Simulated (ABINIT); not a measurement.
Wanted: an ASE script for an ABINIT 10.8.3 (patched build) run.

| Property | Result |
| --- | --- |
| Task | equation of state |
| Functional | AM05 |
| Dispersion | D4 |
| Potentials or basis | JTH PAW PBE v2.0 |
| Cutoff | 408 eV |
| k mesh | 11 × 11 × 11 |
| Occupations | fermi-dirac, width 0.05 eV |
| Spin | no spin polarisation |
| Dispersion computed by | dftd4 4.3.1 |
| Fine-grid cutoff | 816.342 eV |
| Exchange and correlation inside the PAW spheres | full angular mesh (pawxcdev 0, this build's default; the released program takes 1) |

Nb:

```
Nb
1.0
    -1.66395    1.66395    1.66395
     1.66395   -1.66395    1.66395
     1.66395    1.66395   -1.66395
Nb
1
Cartesian
  0.0000 0.0000 0.0000
```

The input as run:

run.py

```python
import json, os
import numpy as np
from ase.eos import EquationOfState
from ase.units import GPa
from ase.calculators.mixing import SumCalculator
from dftd4.ase import DFTD4
from ase.calculators.abinit import Abinit, AbinitProfile
from ase import Atoms

atoms = Atoms(['Nb'],
              cell=[[-1.66395, 1.66395, 1.66395], [1.66395, -1.66395, 1.66395], [1.66395, 1.66395, -1.66395]],
              scaled_positions=[[0.0, 0.0, 0.0]],
              pbc=True)

profile = AbinitProfile(command='abinit', pp_paths=[os.path.abspath('pseudos')])
params = dict(
    pps='pawxml', xc='PBE',
    ecut=408.1708,
    pawecutdg=816.3416,
    kptopt=1,
    ngkpt=[11, 11, 11],
    nshiftk=1,
    shiftk=[0.0, 0.0, 0.0],
    ixc=-120135,
    nband=11,
    occopt=3,
    tsmear=0.05,
    nstep=100,
    tolvrs=1e-09,
    prtwf=0,
    prtden=0,
)

cell0 = atoms.cell.copy()
volumes, energies = [], []
for i, x in enumerate([0.94, 0.96, 0.98, 1.0, 1.02, 1.04, 1.06]):
    atoms.set_cell(cell0 * x ** (1 / 3), scale_atoms=True)
    atoms.calc = SumCalculator([Abinit(profile=profile, directory=f'v{i}', **params), DFTD4(method='am05')])
    volumes.append(atoms.get_volume() / len(atoms))
    dft, disp = atoms.calc.mixer.calcs
    energies.append((dft.get_property('free_energy', atoms) + disp.get_property('energy', atoms)) / len(atoms))
    print(f'{x:5.2f} {volumes[-1]:10.5f} A^3/atom {energies[-1]:14.6f} eV/atom', flush=True)
    json.dump(dict(volumes=volumes, energies=energies), open('results.json', 'w'))
v0, e0, b0 = EquationOfState(volumes, energies, eos='murnaghan').fit()
print(f'V0 {v0:.4f} A^3/atom  E0 {e0:.6f} eV/atom  B0 {b0 / GPa:.2f} GPa')
```

Potentials or basis: JTH PAW PBE v2.0.

Command:

```sh
$ python run.py
```

Results of the run:

```yaml
Equilibrium_volume: "17.37 Å³/atom (rough: see the caveat)"
Bulk_modulus: 177 GPa (rough)
```

Caveat: the cutoff is too short for stress, so the log's stress isn't used; pressures at fixed basis lie under the slope of the energies; the fit is doubtful: noisy points or a state that changes with volume; the minimum lies near or beyond the end of the volumes run; the log and the count of SCF iterations are those of the last ABINIT call alone; the PAW data sets were made with another functional, which shifts forces and pressure a little.

Run time: 49 s on 1 thread of Arm Neoverse V2, with other jobs on the host, peak memory 0.11 GiB.
